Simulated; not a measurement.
# PaCl5: field gradients at two levels of theory

Cell: a structure deposited in the COD whose atoms were relaxed with PBE, the cell held.

```cif
data_PaCl5
_symmetry_space_group_name_H-M 'C2/c'
_symmetry_Int_Tables_number 15
_cell_length_a 7.9700
_cell_length_b 11.3500
_cell_length_c 8.3600
_cell_angle_alpha 90.000
_cell_angle_beta 105.400
_cell_angle_gamma 90.000
loop_
_atom_site_label
_atom_site_type_symbol
_atom_site_symmetry_multiplicity
_atom_site_Wyckoff_symbol
_atom_site_fract_x
_atom_site_fract_y
_atom_site_fract_z
Pa Pa 4 e 0.5000 0.5731 0.2500
Cl3 Cl 4 e 0.5000 0.7936 0.2500
Cl5 Cl 8 f 0.3229 0.0664 0.3369
Cl9 Cl 8 f 0.4920 0.6311 0.5637
```

One atom of each set is listed; the run and its k-mesh use a cell of 12 atoms with edges of 6.93, 6.93, 8.36 Å.

First run. The numbers come from a DFT calculation (PBE, plane waves and PAW, scalar-relativistic, 420 eV cutoff, Γ-centred 5×5×4 k-points, Fermi–Dirac smearing 0.02 eV).

```json
{"site": "Pa", "V_zz (10²¹ V/m²)": "23.0", "η": "0.56"}
{"site": "Cl3", "V_zz (10²¹ V/m²)": "2.99", "η": "0.04"}
{"site": "Cl5", "V_zz (10²¹ V/m²)": "2.97", "η": "0.43"}
{"site": "Cl9", "V_zz (10²¹ V/m²)": "6.01", "η": "0.59"}
```

Second run. The same atoms and settings, except that the functional is r2SCAN and the cutoff is 500 eV.

Problem. What does the second run give?

Solution. 

| site | V_zz | η | change of V_zz |
| --- | --- | --- | --- |
| Pa | 22.9 | 0.60 | -0.08 |
| Cl3 | 3.36 | 0.18 | +0.37 |
| Cl5 | 3.19 | 0.43 | +0.22 |
| Cl9 | 5.81 | 0.56 | -0.20 |

The largest change of V_zz is on Cl3, from 2.99 to 3.36. In per cent, |V_zz| changes by 0 on Pa, -3 to +12 on Cl (all sites that start above 0.5).

Spin–orbit coupling is left out, which shifts gradients on Pa by tens of per cent.

Of two timed runs behind this (inputs of 12 atoms), the shorter needed 2.4 min of wall time and the longer 5.3 min, on one thread of Arm Neoverse V2. Launch command: `dft run input.yaml --threads 1 --pin off --max-ram 3072MiB --backend cpu --events-out ev --progress --plain --runs-dir out`. The hosts were shared, so the times are rough. The program was a development build.
